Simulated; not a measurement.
Input and command of a calculation (plane waves; scalar-relativistic PAW potentials unless the input names others):

```yaml
crystal:
  lattice:
    - [0.0, 2.8643839183, 2.8643839183]
    - [2.8643839183, 0.0, 2.8643839183]
    - [2.8643839183, 2.8643839183, 0.0]
  atoms:
    - { symbol: "Y", position: [0.5, 0.5, 0.5] }
    - { symbol: Te, position: [0.0, 0.0, 0.0] }
basis:
  ecutwfc: 420
kpoints:
  mp_grid: { grid: [0, 12, 12] }
hamiltonian:
  xc: pbesol
scf:
  occupations: { method: gaussian, width: 0.1 }
  max_iter: 50
output:
  forces: true
  eigenvalues: true
  stress: true
```

```bash
dft run input.yaml --threads 1 --pin off --max-ram 1331MiB --backend cpu --events-out ev --progress --plain --runs-dir out
```

What is wrong with this input?

The program refuses it, because of a mesh with a zero (kpoints.mp_grid.grid: [12, 12, 12] → [0, 12, 12]). With the sound run's settings it is accepted.

Abridged log:
```
Error: invalid value for `kpoints.mp_grid.grid`: each dimension must be in 1..=255
```